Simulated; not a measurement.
Varying the input for Fe

All trials start from this input:

```yaml
crystal:
  lattice:
    - [2.4153734936, 0.0, 0.0]
    - [1.2012560615, 2.3586740141, 0.0]
    - [0.0072576999, -0.0001609533, 4.2730867543]
  atoms:
    - { symbol: Fe, position: [0.86300463, 0.77051534, 0.7500009], spin: 4.0 }
    - { symbol: Fe, position: [0.13699537, 0.22948466, 0.24999909], spin: 4.0 }
basis:
  ecutwfc: 420
kpoints:
  mp_grid: { grid: [6, 6, 4] }
hamiltonian:
  xc: pbe
scf:
  occupations: { method: gaussian, width: 0.1 }
  lower_state_search: "off"
output:
  forces: true
  stress: true
  eigenvalues: true
  populations: true
magnetization:
  spin_polarized: true
```

Command:

```bash
dft run input.yaml --threads 1 --pin off --max-ram 1331MiB --backend cpu --events-out ev --progress --plain --runs-dir out
```

The run converges in 9 SCF iterations on 76 irreducible k-points: pressure -2.81 GPa, largest force 0.050 eV/Å, no gap, cell moment 5.09 μB.

The inputs are trials, many of them unsound on purpose. Their numbers show the effect of the settings and aren't properties of the material. Each trial's input is given as a difference from the reference's; energies are extrapolated to zero smearing where there is one, and pressure is positive in compression.

Trial 1:

```diff
 crystal:
   atoms:
-    - { symbol: Fe, position: [0.86300463, 0.77051534, 0.7500009], spin: 4.0 }
-    - { symbol: Fe, position: [0.13699537, 0.22948466, 0.24999909], spin: 4.0 }
+    - { symbol: Fe, position: [0.86300463, 0.77051534, 0.7500009], spin: 2.82 }
+    - { symbol: Fe, position: [0.13699537, 0.22948466, 0.24999909], spin: 2.82 }
 basis:
-  ecutwfc: 420
+  ecutwfc: 30
 scf:
-  occupations: { method: gaussian, width: 0.1 }
+  occupations: { method: fermi_dirac, width: 0 }
+  max_iter: 60
```

The program refuses the input:

```text
Error: inconsistent input (scf.occupations.method, magnetization): a σ = 0 step fill (method: fixed, or a smearing width below the step floor) with no hard lock on the total moment puts the same N_el/2 bands in each spin channel, which gives a total moment of zero, but the starting moments sum to +5.6400 μB …
```

Next try, with these keys changed back:

```diff
 scf:
-  occupations: { method: fermi_dirac, width: 0 }
+  occupations: { method: gaussian, width: 0.1 }
```

The program refuses the input:

```text
Error: inconsistent input (basis.ecutwfc, kpoints): the smallest per-k basis holds n_pw = 5 plane waves (k-point 0, counted from 0 among those solved) but the deck needs at least 19 band(s) per channel, and no run solves more bands than the smallest per-k basis has plane waves …
```

Trial 2:

```diff
 crystal:
   atoms:
-    - { symbol: Fe, position: [0.86300463, 0.77051534, 0.7500009], spin: 4.0 }
-    - { symbol: Fe, position: [0.13699537, 0.22948466, 0.24999909], spin: 4.0 }
+    - { symbol: Fe, position: [0.86300463, 0.77051534, 0.7500009], spin: 2.82 }
+    - { symbol: Fe, position: [0.13699537, 0.22948466, 0.24999909], spin: 2.82 }
 basis:
-  ecutwfc: 420
+  ecutwfc: "16 Ry"
+  ecutrho_ratio: 10
 hamiltonian:
-  xc: pbe
+  xc: pbesol
```

The run converges in 10 SCF iterations on 76 irreducible k-points: pressure 8.85 GPa (unreliable at so low a cutoff), largest force 0.556 eV/Å (unreliable too), no gap, cell moment 5.37 μB. It warns that the cutoff lies under the recommended one, 420 eV for these potentials.

Trial 3:

```diff
 crystal:
   atoms:
-    - { symbol: Fe, position: [0.86300463, 0.77051534, 0.7500009], spin: 4.0 }
-    - { symbol: Fe, position: [0.13699537, 0.22948466, 0.24999909], spin: 4.0 }
+    - { symbol: Fe, position: [0.86300463, 0.77051534, 0.7500009], spin: 2.82 }
+    - { symbol: Fe, position: [0.13699537, 0.22948466, 0.24999909], spin: 2.82 }
 hamiltonian:
-  xc: pbe
+  xc: rpbe
 scf:
+  max_iter: 30
+  convergence: { dr2_threshold: "1e-6 eV" }
```

The run converges in 12 SCF iterations on 76 irreducible k-points: pressure 3.03 GPa, largest force 0.069 eV/Å, no gap, cell moment 5.16 μB. It warns that the SCF threshold is loose for the forces; that the SCF threshold is loose for the stress. Forces of RPBE on these PAW sets can be off by 10 %.

Trial 4:

```diff
 crystal:
   atoms:
-    - { symbol: Fe, position: [0.86300463, 0.77051534, 0.7500009], spin: 4.0 }
-    - { symbol: Fe, position: [0.13699537, 0.22948466, 0.24999909], spin: 4.0 }
+    - { symbol: Fe, position: [0.86300463, 0.77051534, 0.7500009], spin: 2.82 }
+    - { symbol: Fe, position: [0.13699537, 0.22948466, 0.24999909], spin: 2.82 }
 scf:
-  occupations: { method: gaussian, width: 0.1 }
+  occupations: { method: tetrahedron }
```

The run converges in 15 SCF iterations on 76 irreducible k-points: energy 0.13 meV per atom above the reference, pressure -4.63 GPa, largest force 0.064 eV/Å, no gap, cell moment 4.88 μB. It warns that the printed bands weren't solved further after the SCF; that the state wasn't tested for a lower one; that forces and stress under tetrahedra may miss the energy's slope.

Trial 5:

```diff
 crystal:
   atoms:
-    - { symbol: Fe, position: [0.86300463, 0.77051534, 0.7500009], spin: 4.0 }
-    - { symbol: Fe, position: [0.13699537, 0.22948466, 0.24999909], spin: 4.0 }
+    - { symbol: Fe, position: [0.86300463, 0.77051534, 0.7500009], spin: 2.82 }
+    - { symbol: Fe, position: [0.13699537, 0.22948466, 0.24999909], spin: 2.82 }
 basis:
-  ecutwfc: 420
+  ecutwfc: 350
 scf:
-  occupations: { method: gaussian, width: 0.1 }
+  occupations: { method: tetrahedron_uncorrected }
```

The run converges in 14 SCF iterations on 76 irreducible k-points: energy 98.7 meV per atom above the reference, pressure -3.50 GPa, largest force 0.078 eV/Å, no gap, cell moment 4.89 μB. It warns that the printed bands weren't solved further after the SCF; that the cutoff lies under the recommended one, 420 eV for these potentials.

Trial 6:

```diff
 crystal:
   atoms:
-    - { symbol: Fe, position: [0.86300463, 0.77051534, 0.7500009], spin: 4.0 }
-    - { symbol: Fe, position: [0.13699537, 0.22948466, 0.24999909], spin: 4.0 }
+    - { symbol: Fe, position: [0.86300463, 0.77051534, 0.7500009], spin: 2.82 }
+    - { symbol: Fe, position: [0.13699537, 0.22948466, 0.24999909], spin: 2.82 }
-kpoints:
-  mp_grid: { grid: [6, 6, 4] }
+kpoints: {}
 scf:
+  max_iter: 300
```

The program refuses the input:

```text
Error: YAML parse error: error: line 11 column 10: kpoints: type `mp_grid` (a Monkhorst-Pack mesh) or `list` (k-points with their weights)
```

Next try, with these keys changed back:

```diff
-kpoints: {}
+kpoints:
+  mp_grid: { grid: [6, 6, 4] }
```

The run converges in 12 SCF iterations on 76 irreducible k-points: the reference's energy to 0.01 meV per atom, pressure -2.81 GPa, largest force 0.050 eV/Å, no gap, cell moment 5.09 μB.

Trial 7:

```diff
 crystal:
   atoms:
-    - { symbol: Fe, position: [0.86300463, 0.77051534, 0.7500009], spin: 4.0 }
-    - { symbol: Fe, position: [0.13699537, 0.22948466, 0.24999909], spin: 4.0 }
+    - { symbol: Fe, position: [0.86300463, 0.77051534, 0.7500009], spin: 2.82 }
+    - { symbol: Fe, position: [0.13699537, 0.22948466, 0.24999909], spin: 2.82 }
 basis:
-  ecutwfc: 420
+  ecutwfc: 310
```

The run converges in 13 SCF iterations on 76 irreducible k-points: energy 234 meV per atom above the reference, pressure -2.20 GPa, largest force 0.086 eV/Å, no gap, cell moment 5.10 μB. It warns that the cutoff lies under the recommended one, 420 eV for these potentials.

Trial 8:

```diff
 crystal:
   atoms:
-    - { symbol: Fe, position: [0.86300463, 0.77051534, 0.7500009], spin: 4.0 }
-    - { symbol: Fe, position: [0.13699537, 0.22948466, 0.24999909], spin: 4.0 }
+    - { symbol: Fe, position: [0.86300463, 0.77051534, 0.7500009], spin: 2.82 }
+    - { symbol: Fe, position: [0.13699537, 0.22948466, 0.24999909], spin: 2.82 }
 basis:
-  ecutwfc: 420
+  ecutwfc: 160
 scf:
-  occupations: { method: gaussian, width: 0.1 }
+  occupations: { method: cold, width: "0.005 Ry" }
```

The run converges in 28 SCF iterations on 76 irreducible k-points: energy 57.16 eV per atom above the reference, pressure -208 GPa (unreliable at so low a cutoff), largest force 4.841 eV/Å (unreliable too), no gap, cell moment 0.03 μB. It warns that the cutoff lies under the recommended one, 420 eV for these potentials; that the starting moments were lost; that the state wasn't tested for a lower one.

Trial 9 (volume scaled):

```diff
 crystal:
   lattice:
-    - [2.4153734936, 0.0, 0.0]
-    - [1.2012560615, 2.3586740141, 0.0]
-    - [0.0072576999, -0.0001609533, 4.2730867543]
+    - [2.5667173408, 0.0, 0.0]
+    - [1.2765250475, 2.506465153, 0.0]
+    - [0.007712457, -0.0001710384, 4.5408322563]
   atoms:
-    - { symbol: Fe, position: [0.86300463, 0.77051534, 0.7500009], spin: 4.0 }
-    - { symbol: Fe, position: [0.13699537, 0.22948466, 0.24999909], spin: 4.0 }
+    - { symbol: Fe, position: [0.86300463, 0.77051534, 0.7500009], spin: 2.82 }
+    - { symbol: Fe, position: [0.13699537, 0.22948466, 0.24999909], spin: 2.82 }
 basis:
-  ecutwfc: 420
+  ecutwfc: 160
```

The run converges in 28 SCF iterations on 76 irreducible k-points: energy 58.17 eV per atom above the reference, pressure -108 GPa (unreliable at so low a cutoff), largest force 1.398 eV/Å (unreliable too), no gap, cell moment 0.00 μB. It warns that the cutoff lies under the recommended one, 420 eV for these potentials; that the starting moments were lost.

Trial 10 (volume scaled):

```diff
 crystal:
   lattice:
-    - [2.4153734936, 0.0, 0.0]
-    - [1.2012560615, 2.3586740141, 0.0]
-    - [0.0072576999, -0.0001609533, 4.2730867543]
+    - [2.3610213889, 0.0, 0.0]
+    - [1.1742247161, 2.3055977932, 0.0]
+    - [0.007094383, -0.0001573314, 4.1769313318]
   atoms:
-    - { symbol: Fe, position: [0.86300463, 0.77051534, 0.7500009], spin: 4.0 }
-    - { symbol: Fe, position: [0.13699537, 0.22948466, 0.24999909], spin: 4.0 }
+    - { symbol: Fe, position: [0.86300463, 0.77051534, 0.7500009], spin: 2.82 }
+    - { symbol: Fe, position: [0.13699537, 0.22948466, 0.24999909], spin: 2.82 }
 scf:
-  occupations: { method: gaussian, width: 0.1 }
+  occupations: { method: fermi_dirac, width: 0.0036 }
```

The run converges in 13 SCF iterations on 76 irreducible k-points: energy 11.7 meV per atom above the reference, pressure 7.93 GPa, largest force 0.036 eV/Å, no gap, cell moment 4.76 μB.

Wall-clock times with 2 atoms in the input, where recorded: PBEsol single point, 7 s; PBE single point (8 runs), 11 to 16 s each; RPBE single point, 17 s. They ran on one thread (processor not recorded). This isn't a like-for-like benchmark. The program was a development build.
